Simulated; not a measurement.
The system is CuWO4.

```
CELL_PARAMETERS angstrom
4.69640 0.00000 0.00000
0.20748 4.86918 0.00000
0.73154 0.13478 5.78104
ATOMIC_POSITIONS crystal
W 0.98340 0.26700 0.82550
W 0.01660 0.73300 0.17450
Cu 0.50380 0.23620 0.33790
Cu 0.49620 0.76380 0.66210
O 0.21550 0.05120 0.09640
O 0.78450 0.94880 0.90360
O 0.27070 0.09560 0.61410
O 0.72930 0.90440 0.38590
O 0.77570 0.43240 0.12310
O 0.22430 0.56760 0.87690
O 0.75190 0.41710 0.64440
O 0.24810 0.58290 0.35560
```

* Program: an electronic-structure code
* Task: relaxation of cell and atoms
* Functional: PBEsol
* Potentials or basis: built-in PAW
* Cutoff: 420 eV (not typed: the program's choice for these potentials)
* k mesh: 6 × 6 × 5
* Occupations: fermi-dirac, width 0.05 eV
* Spin: no spin polarisation

At the start: volume 11.02 Å³/atom.

Where does the relaxation end?

It ends after 13 steps and the volume is 11.06 Å³/atom (+0.4 %); space group P-1 (No. 2, to 0.05 Å).

Step by step:
| step | energy change (eV) | largest force (eV/Å) | volume (Å³) |
| --- | --- | --- | --- |
| 1 | 0.0000 | 3.0204 | 132.20 |
| 2 | -0.2532 | 0.8750 | 131.37 |
| 3 | -0.3478 | 0.5042 | 131.00 |
| 4 | -0.3735 | 0.1545 | 131.40 |
| 5 | -0.3695 | 0.1512 | 132.97 |
| 6 | -0.3763 | 0.0408 | 132.38 |
| 7 | -0.3763 | 0.0325 | 132.42 |
| 8 | -0.3762 | 0.0182 | 132.45 |
| 9 | -0.3762 | 0.0027 | 132.47 |
| 10 | -0.3794 | 0.0025 | 132.47 |
| 11 | -0.3784 | 0.0135 | 132.71 |
| 12 | -0.3782 | 0.0038 | 132.76 |
| 13 | -0.3797 | 0.0038 | 132.76 |

Final structure:
```
W Cu O
1.0
     4.68214    0.03877    0.03735
     0.24705    4.86558    0.04679
     0.77641    0.19427    5.83775
W Cu O
2 2 8
Direct
  0.98337 0.25350 0.82929
  0.01663 0.74650 0.17071
  0.50507 0.25342 0.34237
  0.49493 0.74658 0.65763
  0.21815 0.05290 0.08651
  0.78185 0.94710 0.91349
  0.27152 0.09365 0.61903
  0.72848 0.90635 0.38097
  0.78536 0.42895 0.12039
  0.21464 0.57105 0.87961
  0.75114 0.43054 0.64883
  0.24886 0.56946 0.35117
```

Caveat: the plane-wave basis is chosen anew once the cell has moved, so the energies of steps on either side of that aren't comparable; the pressure holds a Pulay correction of +0.8 GPa for the finite cutoff; the run has no spin polarisation; the PAW data sets come from PBE, with cores solved anew for the run's functional, which leaves a small shift of forces and pressure.

Cost: the PBEsol cell relaxation behind this (12 atoms in its input) needed 7.2 min on 4 threads of Intel Xeon at 2.5 GHz (Skylake/Cascade Lake), with a peak memory of 1 GiB. Launch command: `dft run input.yaml --threads 4 --pin off --max-ram 11264MiB --backend cpu --events-out ev --progress --plain --runs-dir out`. The host was shared, and the program was a development build.
